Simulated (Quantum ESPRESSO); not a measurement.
**YbP under changes of volume**

One of the cells (21.387 Å³/atom); the others are scaled copies at fixed shape and fractional positions:

```
CELL_PARAMETERS angstrom
0.00000 2.77575 2.77575
2.77575 0.00000 2.77575
2.77575 2.77575 0.00000
ATOMIC_POSITIONS crystal
Yb 0.50000 0.50000 0.50000
P 0.00000 0.00000 0.00000
```

```yaml
Program: Quantum ESPRESSO 7.5
Functional: PBE
Potentials_or_basis: SSSP 1.3 efficiency PBE
Cutoff: 748 eV
Density_cutoff: 5987 eV
k_mesh: 8 × 8 × 8
Occupations: fermi-dirac, width 0.05 eV
Spin: collinear spin, ferromagnetic start
Starting_moments: "[1.0, 0.0] μB"
```

```tsv
volume (Å³/atom)	energy over the lowest point (meV/atom)	pressure (GPa)
20.103	39.88	7.3
20.531	?	?
20.959	10.89	3.6
21.387	3.39	2.0
21.814	0.00	0.5
22.242	0.33	-0.9
22.670	4.03	-2.0
```

Task: What does the run at 20.531 Å³/atom give?

Result: Energy over the lowest point 22.90 meV/atom; pressure 5.3 GPa.

Worked out: A Birch-Murnaghan fit of order 3 (a polynomial in V^(-2/3)) to the other rows has its minimum at 21.99 Å³/atom with B0 = V·E''(V) = 69 GPa and B' = 3.9. It gives 22.90 meV/atom at 20.531 Å³/atom, against the run's 22.90, and -dE/dV = 5.4 GPa, against 5.3.

Energies are extrapolated to zero smearing.

Caveats: without U or exact exchange the f levels are misplaced, which can close gaps and shift moments and volumes.

Time and hardware: 7 timed runs behind this (PBE single point; inputs of 2 atoms) needed 1.9 to 2.5 min of wall time each (median 2.2 min), on one thread of Arm Neoverse V2. Launch command: `OMP_NUM_THREADS=1 pw.x -in pw.in > pw.out`. The hosts were shared with other jobs, which can slow a run.
